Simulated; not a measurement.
## Perturbing BaH2

Base: a structure deposited in the COD, ions relaxed with PBE at fixed cell.

```
Ba H
1.0
     6.79200    0.00000    0.00000
     0.00000    4.16800    0.00000
     0.00000    0.00000    7.85800
Ba H
4 8
Direct
  0.26059 0.25000 0.88818
  0.23941 0.75000 0.38818
  0.76059 0.25000 0.61182
  0.73941 0.75000 0.11182
  0.02794 0.25000 0.18119
  0.47206 0.75000 0.68119
  0.52794 0.25000 0.31881
  0.97206 0.75000 0.81881
  0.64595 0.25000 0.92817
  0.85405 0.75000 0.42817
  0.14595 0.25000 0.57183
  0.35405 0.75000 0.07183
```

Atom numbers follow the list; atoms alike are taken as one site, whose name carries the number of the first.

Computed with an electronic-structure code: DFT, PBE, plane waves and PAW, scalar-relativistic, 420 eV cutoff, Γ-centred 4×7×4 k-points, Fermi–Dirac smearing 0.02 eV.

Problem. Variant: x and y stretched by 3 %, ions at fixed fractional positions. What happens to the gradients (10²¹ V/m²)?

Solution. 

```
site          atoms  V_zz base  η base  V_zz variant  η variant
  Ba     1, 2, 3, 4       5.16    0.81          5.02       0.87
  H5     5, 6, 7, 8     -0.026    0.38        -0.021       0.17
  H9  9, 10, 11, 12      0.056    0.56         0.057       0.64
```

The largest change of V_zz is on Ba, from 5.16 to 5.02. In per cent, |V_zz| changes by -3 on Ba (all sites that start above 0.5).

Without spin–orbit coupling (the program notes it for Ba) the gradients can shift by some per cent, and by up to a factor of two, as the program warns.

Timing: of two timed runs behind this (inputs of 12 atoms), the shorter took 43 s of wall time and the longer 2 min, on one thread of Arm Neoverse N1. Launch command: `dft run input.yaml --threads 1 --pin off --max-ram 2560MiB --backend cpu --events-out ev --progress --plain --runs-dir out`. The hosts were shared, and the program was a development build.
